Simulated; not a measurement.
Input for the program (plane-wave DFT, PAW):

```yaml
crystal:
  lattice:
    - [0.0, 4.0511791988, 2.5105667702]
    - [1.4506803318, 0.0, 2.5105667702]
    - [1.4506803318, 4.0511791988, 0.0]
  atoms:
    - { symbol: B, position: [4.865e-05, 4.865e-05, 0.99995135] }
    - { symbol: As, position: [0.66665134, 0.66665134, 0.33334866] }
basis:
  ecutwfc: 420
kpoints:
  mp_grid: { grid: [14, 14, 14] }
hamiltonian:
  xc: pbe
scf:
  occupations: { method: gaussian, width: 0.02 }
output:
  forces: true
  stress: true
  eigenvalues: true
  populations: true
```

Command:
```bash
dft run input.yaml --threads 1 --pin off --max-ram 1331MiB --backend cpu --events-out ev --progress --plain --runs-dir out
```

The calculation used DFT PBE, scalar-relativistic, plane waves, PAW.

From the run's log, abridged:

```
Pseudopotentials: kind: paw
Pseudopotential: B, paw, valence charge 3, recommended cutoff 420 eV (normal)
Pseudopotential: As, paw, valence charge 15, recommended cutoff 420 eV (normal)
Functional definition: PBE
Crystal: 2 atoms, lattice volume = 29.509 Å³
Basis set: ecut = 420 eV, 565 PW (Γ), exchange–correlation on 64×40×60 points (8 copies of the dense FFT grid, shifted against one another)
Bands: 13, of which v1, the nominal top of the filled ones, is band 9 counted from 1 (8 counted from 0)
Symmetry: 4 space group operations
Space group: Fmm2 (ITA 42), of the structure as read, at distance tolerance 3.1e-5 Å
k-points: 428 of 2744 (time reversal used)
Initial density: superposition of atomic densities (neutral atoms: chi_scale 0, normalization atom), corrected by the library's trained network
Initial wavefunctions: pseudopotential atomic-orbital guess
Functional: x = pbe(κ = 0.804, μ = 0.21951497), c = pbe(β = 0.06672455)
SCF iter   1: F=—  HF=-5008.176572 eV  |F-HF|=—  |Δ(HF+E_count)|=         —  Δρ=5.32e-3  dr2=1.16e-2  ethr=1.77e-3  ⟨swp⟩=5.8  Hψ=34420  notcnv=0
SCF iter   2: F=—  HF=-5008.173336 eV  |F-HF|=—  |Δ(HF+E_count)|=   3.24e-3  Δρ=1.84e-3  dr2=5.97e-4  ethr=6.44e-5  ⟨swp⟩=2.5  Hψ=11936  notcnv=0
SCF iter   3: F=—  HF=-5008.173543 eV  |F-HF|=—  |Δ(HF+E_count)|=   2.07e-4  Δρ=7.44e-4  dr2=5.41e-5  ethr=3.32e-6  ⟨swp⟩=2.0  Hψ=8991  notcnv=0
SCF iter   4: F=—  HF=-5008.173677 eV  |F-HF|=—  |Δ(HF+E_count)|=   1.34e-4  Δρ=1.61e-4  dr2=2.23e-6  ethr=3.01e-7  ⟨swp⟩=2.0  Hψ=10250  notcnv=0
SCF iter   5: F=—  HF=-5008.173685 eV  |F-HF|=—  |Δ(HF+E_count)|=   8.36e-6  Δρ=2.26e-5  dr2=1.00e-7  ethr=1.24e-8  ⟨swp⟩=2.0  Hψ=9416  notcnv=0
SCF iter   6: F=-5008.173685 eV  HF=-5008.173685 eV  |F-HF|=5.02e-9  |Δ(HF+E_count)|=   1.76e-7  Δρ=4.07e-6  dr2=3.18e-9  ethr=5.56e-10  ⟨swp⟩=5.7  Hψ=26378  notcnv=0
SCF 1 converged in 6 iterations: F = -5008.173685 eV  dr2 = 3.18e-9
SCF converged after 6 iterations
Free energy (F): -5008.173685 eV
Harris-Foulkes:  -5008.173685 eV  (|F-HF|=5.02e-9)
Internal energy: -5008.173685 eV  (E = F + TS)
E sigma→0 (E₀):  -5008.173685 eV
Fermi energy:    9.730730 eV
--- Per-component energies (eV) ---
  E_band       = -245.288953
  E_kinetic    = 170.767859
  E_local      = -2250.196806  (includes V_loc(G=0)·N_el)
  E_nonlocal   = -656.165963
  E_hartree    = 1192.740773
  E_xc         = -117.602217
  E_vxc        = -125.381997  (∫ρ·V_xc dr)
  E_paw        = -1914.038884  (= ΣΔE_a)
  E_vpaw       = 230.207328  (= ΣTr[D̂ρ^β])
  E_aug_tail   = 0.000004  (compensation charges beyond the density's cutoff)
  E_ewald      = -1433.678450
  E_smearing   =  0.000000  (= −TS)
--- Forces (eV/Å), atoms counted from 1 ---
  atom   1  B      0.00000000     0.00000000     0.04543618
  atom   2  As     0.00000000     0.00000000    -0.04543279
--- Stress (GPa, compression-positive) ---
      127.039886       0.000000       0.000000
        0.000000       0.706212       0.000000
        0.000000       0.000000     127.434443
  P = ⅓ Tr σ = 85.0602 GPa (850.602 kbar)
--- Band table (eV; the first three rows and the last of 428) ---
  k-point 0: bands = ["-26.3184", "-26.3046", "-26.3046", "-26.1996", "-26.1993", "-7.3130", "3.8825", "8.5918", "8.6055", "11.5652", "16.2156", "16.2801", "19.9178"]
  k-point 1: bands = ["-26.3173", "-26.3028", "-26.3004", "-26.2009", "-26.1998", "-7.2100", "3.9751", "8.0702", "8.3196", "11.7255", "16.0813", "16.7207", "19.9883"]
  k-point 2: bands = ["-26.3156", "-26.2963", "-26.2885", "-26.2052", "-26.2007", "-6.9020", "4.2533", "6.7294", "7.6656", "12.2009", "15.6610", "18.0056", "18.3889"]
  k-point 427: bands = ["-26.3137", "-26.2509", "-26.2305", "-26.2180", "-26.2060", "-3.3781", "-0.8144", "5.2610", "8.2122", "11.2957", "14.2074", "16.5026", "17.4825"]
--- Löwdin populations: 2 sites ---
  site symbol q [e]
     0      B      3.8439
     1     As     14.0687
  spilling = 0.004857 (of n_electrons = 18.000000)
```

The run converged.

The cell holds layers, and where no dispersion correction was added their binding is poorly described.

The PBE single point behind this (2 atoms in its input) took 12 s (wall time) on one thread (processor not recorded). The program was a development build.
